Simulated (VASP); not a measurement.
# GaAs (Imm2) in VASP: a series of runs

Aim: see how the results for GaAs move with the level of theory and the settings. Levels: HSE06, PBE. Tasks: single point.

All numbers are computed with VASP 6.6.1; they aren't measurements. Logs are shortened: lines on timing, memory, paths and dates and some standing lists are left out, and cuts for length are marked.

### Step 1. Starting point

It takes space group Imm2 (No. 44, orthorhombic). The conventional cell has a = 4.956 Å, b = 5.263 Å, c = 2.970 Å, α = 90.00°, β = 90.00°, γ = 90.00°. Around As (site symmetry mm2) lie 4 Ga at 2.67 to 2.69 Å and 2 As at 2.97 Å. Around Ga (site symmetry mm2) lie 4 As at 2.67 to 2.69 Å and 2 Ga at 2.97 Å.

Measurements of this composition are mostly on another form, of space group No. 216.

### Step 2. Single point, HSE06

POSCAR reads:

```
GaAs
1.0
   -2.4780500000      2.6317040000      1.4848330000
    2.4780500000     -2.6317040000      1.4848330000
    2.4780500000      2.6317040000     -1.4848330000
As Ga
1 1
Direct
    0.9524160000      0.9524160000      0.0000000000
    0.6020630000      0.1020630000      0.5000000000
```

INCAR.step1 reads:

```
ALGO = Normal
EDIFF = 1E-5
ENCUT = 400
GGA = PE
ISIF = 2
ISMEAR = 0
LASPH = True
LCHARG = False
LREAL = False
LWAVE = True
NBANDS = 17
NELM = 100
NKRED = 1
PREC = Accurate
SIGMA = 0.01
```

INCAR.step2 reads:

```
ALGO = Normal
EDIFF = 1E-6
ENCUT = 400
GGA = PE
HFSCREEN = 0.2
ISIF = 2
ISMEAR = 0
ISTART = 1
LASPH = True
LCHARG = False
LHFCALC = True
LREAL = False
LWAVE = False
NBANDS = 17
NELM = 100
NKRED = 1
PREC = Accurate
PRECFOCK = Low
SIGMA = 0.01
```

KPOINTS reads:

```
k-points
0
Gamma
  5 5 5
```

Potentials or basis: VASP PAW PBE potentials, release 64 (As, Ga_d).

Run with:

```
> cat potpaw_PBE.64/As/POTCAR potpaw_PBE.64/Ga_d/POTCAR > POTCAR
> cp INCAR.step1 INCAR
> mpirun -np 1 vasp_std > vasp.out
> cp INCAR.step2 INCAR
> mpirun -np 1 vasp_std > vasp.out
```

OUTCAR:

```text
EDIFF = 1E-6
   ENCUT = 400
   GGA = PE
   HFSCREEN = 0.2
   ISIF = 2
   ISMEAR = 0
   ISTART = 1
   LASPH = True
   LHFCALC = True
   LREAL = False
   NELM = 100
   NKRED = 1
   PREC = Accurate
   PRECFOCK = Low

 Found     27 irreducible k-points:

 Following reciprocal coordinates:
            Coordinates               Weight
  0.000000  0.000000  0.000000      1.000000
  0.200000  0.000000  0.000000      4.000000
  0.400000  0.000000  0.000000      4.000000
 -0.000000  0.200000  0.000000      4.000000
  0.200000  0.200000  0.000000      8.000000
  0.400000  0.200000  0.000000      8.000000
   k-points           NKPTS =     27   k-points in BZ     NKDIM =    125   number of bands    NBANDS=     17
   number of dos      NEDOS =    301   number of ions     NIONS =      2
   total plane-waves  NPLWV =  21952
   dimension x,y,z NGX =    28 NGY =   28 NGZ =   28
   dimension x,y,z NGXF=    56 NGYF=   56 NGZF=   56
   ions per type =               1   1
   NGX,Y,Z   is equivalent  to a cutoff of  11.91, 11.91, 11.91 a.u.
   NGXF,Y,Z  is equivalent  to a cutoff of  23.82, 23.82, 23.82 a.u.
 SYSTEM =  unknown system
   PREC   = accura    normal or accurate (medium, high low for compatibility)
   ISTART =      1    job   : 0-new  1-cont  2-samecut
   ICHARG =      0    charge: 1-file 2-atom 10-const
   ISPIN  =      1    spin polarized calculation?
   LNONCOLLINEAR =      F non collinear calculations
   LSORBIT =      F    spin-orbit coupling
   LASPH  =      T    aspherical Exc in radial PAW
   ENCUT  =  400.0 eV  29.40 Ry    5.42 a.u.   6.37  6.37  6.37*2*pi/ulx,y,z
   NELM   =    100;   NELMIN=  2; NELMDL=  0     # of ELM steps
   EDIFF  = 0.1E-05   stopping-criterion for ELM
   LREAL  =      F    real-space projection
   EDIFFG = 0.1E-04   stopping-criterion for IOM
   NSW    =      0    number of steps for IOM
   IBRION =     -1    ionic relax: 0-MD 1-quasi-New 2-CG
   NFREE  =      0    steps in history (QN), initial steepest desc. (CG)
   ISIF   =      2    stress and relaxation
   ISYM   =      3    0-nonsym 1-usesym 2-fastsym
   POTIM  = 0.5000    time-step for ionic-motion
   TEBEG  =    0.0;   TEEND  =   0.0 temperature during run
   PSTRESS=    0.0 pullay stress
   NELECT =      18.0000    total number of electrons
   NUPDOWN=      -1.0000    fix difference up-down
   EMIN   =  10.00;   EMAX   =-10.00  energy-range for DOS
   EFERMI =   0.00;   METHOD = LEGACY
   ISMEAR =     0;   SIGMA  =   0.01  broadening in eV -4-tet -1-fermi 0-gaus
   EFERMI_NEDOS =   21; number of points for ismear=-14 and -15
   IALGO  =     38    algorithm
   IMIX   =      1    mixing-type and parameters
     AMIX     =   0.40;   BMIX     =  1.00
     AMIX_MAG =   1.60;   BMIX_MAG =  1.00
  volume/ion in A,a.u.               =      19.37       130.69
  Fermi-wavevector in a.u.,A,eV,Ry     =   1.268053  2.396273 21.877605  1.607959
  Thomas-Fermi vector in A             =   2.401168
   LORBIT       =      0    0 simple, 1 ext, 2 COOP (PROOUT), +10 PAW based schemes
   GGA     = PE    functional components
   LHFCALC =     T    Hartree Fock is set to
   PRECFOCK=low       Normal, Fast or Accurate (Low or Medium for compatibility)
   ENCUT4O =  -1.0   cutoff for four orbital integrals eV
   NKREDX  =     1    reduce k-point grid by
   NKREDY  =     1    reduce k-point grid by
   NKREDZ  =     1    reduce k-point grid by
   AEXX    =    0.2500 exact exchange contribution
   HFSCREEN=    0.2000 screening length (either q_TF or 0.3 A-1)
   HFSCREENC=   0.2000 screening length for correlation (either q_TF or 0.3 A-1)
   ENCUTFOCK=  -1.0 apply spherical cutoff to Coloumb kernel
   IVDW    =     0    specifies the selected vdW correction
   LEPSILON=     F    determine dielectric tensor
   LRPA    =     F    only Hartree local field effects (RPA)
 non-spin polarized calculation
 Gauss-broadening in eV      SIGMA  =   0.01
  energy-cutoff  :      400.00
  volume of cell :       38.73
 maximum number of plane-waves:       720
 NGX is ok and might be reduce to    28
  NGX = 16; NGY = 16; NGZ = 16

 number of electron      18.0000001 magnetization

 Free energy of the ion-electron system (eV)
  ---------------------------------------------------
  ext. energy  EPLUGINS =         0.00000000
  ---------------------------------------------------
  free energy    TOTEN  =        -8.75647845 eV

  energy without entropy =       -8.75629791  energy(sigma->0) =       -8.75638818

 E-fermi :   5.5833     XC(G=0):  -8.8338

 val. band max:        5.4844540124   @ k =  -0.2000   0.4000  -0.0000
 cond. band min:       5.5833099772   @ k =  -0.2000   0.2000   0.0000
 fundamental gap:      0.0988559648
 Fermi energy:         5.5833099771

 k-point     1 :       0.0000    0.0000    0.0000
  band No.  band energies     occupation
      1     -12.5261      2.00000
      2     -12.3717      2.00000
      3     -12.3645      2.00000
      4     -12.3508      2.00000
      5     -12.3306      2.00000
      6      -9.5158      2.00000
[... 9 lines left out ...]
     16      18.0523      0.00000
     17      19.1586      0.00000

 k-point     2 :       0.2000    0.0000    0.0000
  band No.  band energies     occupation
      1     -12.4523      2.00000
      2     -12.3869      2.00000
      3     -12.3792      2.00000
      4     -12.3599      2.00000
      5     -12.3497      2.00000
      6      -8.6313      2.00000
[... 9 lines left out ...]
     16      19.1508      0.00000
     17      20.9087      0.00000

 k-point     3 :       0.4000    0.0000    0.0000
  band No.  band energies     occupation
      1     -12.4446      2.00000
      2     -12.4194      2.00000
      3     -12.3866      2.00000
      4     -12.3266      2.00000
      5     -12.3254      2.00000
      6      -6.2838      2.00000
[... 9 lines left out ...]
     16      20.0159      0.00000
     17      21.2860      0.00000

 k-point     4 :      -0.0000    0.2000    0.0000
  band No.  band energies     occupation
      1     -12.4548      2.00000
      2     -12.3894      2.00000
      3     -12.3734      2.00000
      4     -12.3647      2.00000
      5     -12.3473      2.00000
      6      -8.6005      2.00000
[... 9 lines left out ...]
     16      16.2974      0.00000
     17      19.3276      0.00000

 k-point     5 :       0.2000    0.2000    0.0000
  band No.  band energies     occupation
      1     -12.4506      2.00000
      2     -12.4129      2.00000
      3     -12.3837      2.00000
      4     -12.3328      2.00000
      5     -12.3261      2.00000
      6      -6.5422      2.00000
[... 9 lines left out ...]
     16      17.7438      0.00000
     17      21.8646      0.00000

 k-point     6 :       0.4000    0.2000    0.0000
  band No.  band energies     occupation
      1     -12.4494      2.00000
      2     -12.4164      2.00000
      3     -12.3926      2.00000
      4     -12.3244      2.00000
      5     -12.3229      2.00000
      6      -5.6308      2.00000
[... 9 lines left out ...]
     16      18.8758      0.00000
     17      20.6200      0.00000

 [... further k-points ...]
[... 5 lines left out ...]
  --------------------------------------------------------------------------------------
  -------------------------------------------------------------------------------------
  Total       -1.5931218     -1.6834179      0.6080173      0.0000000      0.0000000      0.0000000
  in kB      -65.8983992    -69.6334352     25.1502200      0.0000000      0.0000000      0.0000000
  external PRESSURE =     -36.7938715 kB  Pullay stress =       0.0000000 kB

 VOLUME and BASIS-vectors are now :
 -----------------------------------------------------------------------------
  energy-cutoff  :      400.00
  volume of cell :       38.73
      direct lattice vectors                 reciprocal lattice vectors
    -2.478050000  2.631704000  1.484833000     0.000000000  0.189990972  0.336738206
     2.478050000 -2.631704000  1.484833000     0.201771554  0.000000000  0.336738206
     2.478050000  2.631704000 -1.484833000     0.201771554  0.189990972  0.000000000

 POSITION                                       TOTAL-FORCE (eV/Angst)
 -----------------------------------------------------------------------------------
      0.00000      0.00000      2.82836        -0.000000     -0.000000     -0.020617
      0.00000      2.63170      0.30309         0.000000      0.000000      0.020617
 -----------------------------------------------------------------------------------
    total drift:                               -0.000005      0.000001      0.012815

  FREE ENERGIE OF THE ION-ELECTRON SYSTEM (eV)
  ---------------------------------------------------
  free  energy   TOTEN  =        -8.7564784529 eV

  energy  without entropy=       -8.7562979122  energy(sigma->0) =       -8.75638818
```

It took 7.3 min on 1 thread of Intel Xeon Platinum 8559C (Emerald Rapids), shared host; peak memory 0.27 GiB.

These settings aren't checked as converged: the numbers below hold their error.

Results:

- Free energy: -8.7565 eV
- Pressure: -3.7 GPa
- Largest force: 0.021 eV/Å
- Band gap on the k mesh: none (metal or under the smearing width)

Caveat: the k mesh is coarse (spacing up to 0.49 Å⁻¹), so the values aren't converged, least of all with exact exchange; the PAW data sets were made with another functional, which shifts forces and pressure a little.

### Step 3. Single point, PBE

INCAR reads:

```
ALGO = Normal
EDIFF = 1E-6
ENCUT = 500
GGA = PE
ISIF = 2
ISMEAR = 0
LASPH = True
LCHARG = True
LELF = True
LREAL = False
LVHAR = True
LWAVE = False
NELM = 80
PREC = Accurate
SIGMA = 0.02
```

KPOINTS is that of step 2.

POSCAR is that of step 2.

Potentials or basis: VASP PAW PBE potentials, release 64 (As_GW, Ga_d_GW).

Run with:

```
> cat potpaw_PBE.64/As_GW/POTCAR potpaw_PBE.64/Ga_d_GW/POTCAR > POTCAR
> mpirun -np 1 vasp_std > vasp.out
```

Run time: 15 s. Hardware: 1 thread of Intel Xeon Platinum 8375C at 2.90GHz (Ice Lake), shared host; peak memory 0.16 GiB.

The run converged. Its results:

```
Free energy            : -7.4105 eV
Pressure               : -0.1 GPa
Largest force          : 0.014 eV/Å
Band gap on the k mesh : none (metal or under the smearing width)
```

Forces on the atoms (eV/Å):
```
As   0.000  0.000 -0.014
Ga   0.000  0.000  0.014
```

Stress tensor (GPa, compression positive):
```
-0.51  0.00  0.00
 0.00 -1.00  0.00
 0.00  0.00  1.17
```

Levels at points of the mesh, in eV from the Fermi level:
```tsv
k point	band 5	band 6	band 7	band 8	band 9	band 10	band 11	band 12	band 13
(0.00, 0.00, 0.00)	-14.80	-13.36	-2.98	-2.23	-1.88	4.03	4.34	7.68	8.66
```

Caveat: the k mesh is coarse (spacing up to 0.49 Å⁻¹), so the values aren't converged; the cutoff is under 1.25 times the usual one of these potentials, so pressure, stress and relaxed cells hold a basis-set (Pulay) error.

### Step 4. The reference run

An earlier run on the cell as given: functional PBE; potentials or basis VASP PAW PBE potentials, release 64 (As, Ga_d); cutoff 520 eV; k mesh 10 × 10 × 10; occupations fermi-dirac, width 0.05 eV; no spin polarisation.

* Pressure: 0.0 GPa
* Largest force: 0.014 eV/Å
* Band gap on the k mesh: none (metal or under the smearing width)
